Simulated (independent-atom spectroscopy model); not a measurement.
## X-ray fluorescence of TiSiPt

Material: TiSiPt, density 10.156 g/cm³ (from a DFT-relaxed cell). Simulated primary fluorescence of a thick homogeneous sample (Sherman equation, xraylib cascade cross sections); no secondary enhancement or detector response. Only a fixed set of main lines is modelled (Kα, Kβ; from Sc Lℓ, Lη, Lα, Lβ1-4,6,15, Lγ1-3; from Gd Mα and Mβ, which are rough), and Siegbahn partners within 80 eV are merged at their weighted mean. Lines under 1 keV or 0.3 % are left out.

Conditions: 59.54 keV photons, incidence 30°, take-off 60° from the surface.

```
energy (keV)  assignment  relative intensity  depth (μm)
       2.050    Pt Mα1,2                 1.9        0.72
       2.127       Pt Mβ                0.94        0.72
       4.509    Ti Kα1,2                 1.3         1.3
       8.266       Pt Lℓ                 4.0         4.8
       9.362      Pt Lα2                11.1         6.6
       9.443      Pt Lα1               100.0         6.7
       9.975       Pt Lη                 1.9         7.7
      10.840      Pt Lβ6                 1.9         9.4
      10.854      Pt Lβ4                19.0         9.4
      11.071      Pt Lβ1                90.3         9.9
      11.235      Pt Lβ3                24.2          10
      11.248   Pt Lβ2,15                31.4          10
      12.942      Pt Lγ1                12.6         7.1
      13.273      Pt Lγ2                 3.8         7.5
      13.361      Pt Lγ3                 3.7         5.8
```

The depth is the 1/e sampling depth of each line in this geometry.

Q: How do the shares of the listed intensity compare with the atomic fractions?

A: Pt: 99.6 % of the intensity, 33.3 % of the atoms; Ti: 0.4 % of the intensity, 33.3 % of the atoms. Excitation, fluorescence yield and absorption in the matrix differ from line to line. No peak is listed for Si (not excited, outside the range or under the cut).
